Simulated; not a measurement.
A run of the program:

input.yaml

```yaml
crystal:
  lattice:
    - [1.5090029946, 0.8712232851, 5.337054717]
    - [-1.5090029946, 0.8712232851, 5.337054717]
    - [0.0, -1.7424465703, 5.337054717]
  atoms:
    - { symbol: Fe, position: [0.5, 0.5, 0.5], spin: 3.0 }
    - { symbol: Na, position: [0.0, 0.0, 0.0] }
    - { symbol: O, position: [0.23486116, 0.23486116, 0.23486116] }
    - { symbol: O, position: [0.76513884, 0.76513884, 0.76513884] }
hamiltonian:
  xc: rpbe
  pseudopotentials: { kind: paw }
magnetization:
  spin_polarized: true
kpoints:
  mp_grid: { grid: [10, 10, 10] }
  band_path:
    path:
      - [[0.0, 0.0, 0.0], [0.5, 0.0, 0.0], [0.5, 0.1844316326, -0.1844316326]]
      - [[0.8155683674, 0.5, 0.1844316326], [0.5, 0.5, 0.5], [0.0, 0.0, 0.0], [0.3422158163, 0.0, -0.3422158163]]
      - [[0.6577841837, 0.3422158163, 0.0], [0.5, 0.5, 0.0], [0.6577841837, 0.6577841837, 0.1844316326], [0.5, 0.5, 0.5]]
      - [[0.5, 0.0, 0.0], [0.8155683674, 0.3422158163, 0.3422158163]]
    npoints: 14
scf:
  occupations: { method: fermi_dirac, width: 0.05 }
  n_extra_bands: 10
output:
  forces: true
  stress: true
  eigenvalues: true
  fatbands: true
```

Potentials or basis: built-in PAW.

Run with:

```sh
$ dft run input.yaml --threads 2 --pin off --max-ram 5632MiB --backend cpu --events-out ev --progress --plain --runs-dir out
```

Hardware: 2 threads of Intel(R) Xeon(R) 6975P-C (Granite Rapids), on a shared host.

**Question.** Estimate the wall time of this run.

**Answer.** Run time: 11 s on 2 threads of Intel(R) Xeon(R) 6975P-C (Granite Rapids) (shared host), peak memory 0.56 GiB. Counts: scf iterations 14, plane waves 809, k points 116, bands 29.
